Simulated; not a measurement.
**Cu-63 nuclear quadrupole resonance in BaCu2GeS4**

Cell: an entry of the Crystallography Open Database (COD), its atoms then relaxed with PBE in this cell.

Space group P3_121 (No. 152); a = 6.2150, c = 15.5340 Å, γ = 120.00°.

```
site  Wyckoff  site symmetry       x       y       z
  Ba       3b            .2.  0.5647  0.9999  0.8333
  Cu       6c              1  0.9298  0.5767  0.9224
  Ge       3a            .2.  0.9998  0.7111  0.6666
 S13       6c              1  0.6657  0.7642  0.6687
 S19       6c              1  0.0438  0.5126  0.7813
```

One atom of each set is listed.

Level of theory: DFT, PBE, plane waves and PAW, scalar-relativistic, 420 eV cutoff, Γ-centred 5×5×2 k-points, Fermi–Dirac smearing 0.02 eV.

Cu-63: I = 3/2, Q = -220.0 mb (year-2017 value). Static lattice, zero field.

Task: Predict the zero-field Cu-63 lines of each site.

Result: For I = 3/2 there is one line, ν = (|C_Q|/2)(1 + η²/3)^½.

```
site  atoms  V_zz (10²¹ V/m²)  C_Q (MHz)     η  line frequencies (MHz)
  Cu      6             -1.64       8.71  0.41                    4.47
```

Task: And for 65Cu (I = 3/2, Q = -204.0 mb) on Cu?

Result: C_Q scales with Q to 8.07 MHz, with lines at 4.15 MHz.

Time and hardware: the run behind this (24 atoms in its input) needed 6.4 min of wall time on one thread of Intel Xeon Platinum 8259CL (Skylake/Cascade Lake). Command: `dft run input.yaml --threads 1 --pin off --max-ram 3072MiB --backend cpu --events-out ev --progress --plain --runs-dir out`. The host was shared, and the program was a development build.
